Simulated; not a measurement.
Lattice energy of solid SO2

Level of theory: DFT PBE+D3(BJ), scalar-relativistic, plane waves, PAW.

Plane waves to 420 eV, a k mesh through Γ of 4×6×6 on the computed 6-atom cell and Gaussian smearing (0.02 eV); no spin polarisation.

The relaxed primitive cell holds 2 SO2 (symmetry kept; residual pressure 0.00 GPa). Each molecule is also computed alone in a box with 9 Å or more between images, first as cut from the crystal, then relaxed.

```
S O
1.0
     6.09717    0.00000    0.00000
     0.00000    2.95496    3.09023
     0.00000   -2.95496    3.09023
S O
2 4
Direct
  0.00000 0.99632 0.99632
  0.50000 0.49632 0.49632
  0.13873 0.27346 0.96623
  0.86127 0.96623 0.27346
  0.36127 0.77346 0.46623
  0.63873 0.46623 0.77346
```

Question: What is the lattice energy?

Answer: -0.402 eV (-38.8 kJ/mol) a molecule against the relaxed free molecules, without zero-point or thermal terms. Free molecules keep the site symmetry that they have in the crystal, and one conformer stands for all of a formula. The molecules are strained by 0.009 eV each in the crystal, which takes 55.7 Å³ a molecule. The gap on the mesh is 2.63 eV in the crystal and 3.52 eV between the free molecule's highest filled and lowest empty level.

The start is a cell measured at 143 K (doi:10.1107/S0365110X5200109X), with 55.35 Å³ a molecule; a static calculation leaves out thermal expansion, so the difference isn't the functional's error alone.

Cost: 3 runs of about 0.72 core-minutes in all, on Intel Xeon 6975P-C (Granite Rapids) (shared hosts).